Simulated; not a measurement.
# Li4HN: the cell at several levels of theory

An exercise on one series of results from a longer session: the logs are not shown, and one member is left open.

The runs shown are made with an electronic-structure code. PAW datasets, plane waves, zero pressure. Calculated at 0 K for a non-magnetic cell.

## The structure to begin with

Space group I4_1/a (No. 88), tetragonal; a = 4.877 Å, c = 9.877 Å in the conventional setting, 9.79 Å³ an atom. Li has 1 H at 1.95 Å and 2 N at 2.02–2.07 Å and 1 Li at 2.17 Å; H has 4 Li at 1.95 Å; N has 8 Li at 2.02–2.07 Å.

Coordinates:

Space group I4_1/a:1 (No. 88). a = 4.877 Å, b = 4.877 Å, c = 9.877 Å, α = 90.00°, β = 90.00°, γ = 90.00°
```json
{"atom": "Li", "site": "16f", "symmetry": "1", "x": "0.1940", "y": "0.2944", "z": "0.4069"}
{"atom": "H", "site": "4b", "symmetry": "-4..", "x": "0.5000", "y": "0.0000", "z": "0.2500"}
{"atom": "N", "site": "4a", "symmetry": "-4..", "x": "0.0000", "y": "0.5000", "z": "0.2500"}
```

The first run:

input.yaml reads:

```yaml
crystal:
  lattice:
    - [-2.43825, 2.43825, 4.93845]
    - [2.43825, -2.43825, 4.93845]
    - [2.43825, 2.43825, -4.93845]
  atoms:
    - { symbol: Li, position: [0.7013, 0.6009, 0.4884] }
    - { symbol: Li, position: [0.3509, 0.3625, 0.3996] }
    - { symbol: Li, position: [0.1125, 0.2129, 0.5116] }
    - { symbol: Li, position: [0.9629, 0.9513, 0.6004] }
    - { symbol: Li, position: [0.0487, 0.6491, 0.0116] }
    - { symbol: Li, position: [0.3991, 0.8875, 0.1004] }
    - { symbol: Li, position: [0.6375, 0.0371, 0.9884] }
    - { symbol: Li, position: [0.7871, 0.2987, 0.8996] }
    - { symbol: H, position: [0.25, 0.75, 0.5] }
    - { symbol: H, position: [0.5, 0.5, 0.0] }
    - { symbol: "N", position: [0.75, 0.25, 0.5] }
    - { symbol: "N", position: [0.0, 0.0, 0.0] }
kpoints:
  mp_grid: { grid: [6, 6, 6] }
hamiltonian:
  xc: pbe
scf:
  occupations: { method: fermi_dirac, width: 0.02 }
relax:
  f_tol: 0.005
  cell: {}
output:
  write_density: true
  write_potential: true
  elf: true
  volumetric_format: npy
```

Run with:

```sh
dft run input.yaml --threads 4 --pin off --max-ram 7372MiB --backend cpu --events-out ev --progress --plain --runs-dir out
```

Steps of the session up to this table: PBE: cell and atoms; Relaxing with r2SCAN; Relaxation with PBEsol; Relaxing with LDA.

One of the session's tables, all rows but one given; the rest of the session is left out.

It belongs to the step «The cells side by side». 

```
 level  a (Å)  c (Å)  volume (Å³/atom)
   PBE  4.848  9.884             9.678
r2SCAN      ?      ?                 ?
PBEsol  4.812  9.815             9.469
   LDA  4.726  9.639             8.971
```

**Question.** Estimate the row for r2SCAN.

**Answer.** a (Å): 4.832; c (Å): 9.832; volume (Å³/atom): 9.565. In the column «a (Å)» it lies between PBEsol (4.812) and PBE (4.848).

LDA gives the smallest cell and PBE the largest; they differ by 7.9 % in volume, a mean of 2.6 % in length.

Wall times with 12 atoms in the input: LDA relaxation, 14 s; PBEsol relaxation, 14 s; PBE relaxation, 15 s; r2SCAN relaxation, 21 s. They ran on 4 threads of Intel Xeon Platinum 8259CL (Skylake/Cascade Lake). The times give a sense of scale, and aren't a controlled comparison. The hosts were shared, so the times are rough. The program was a development build.
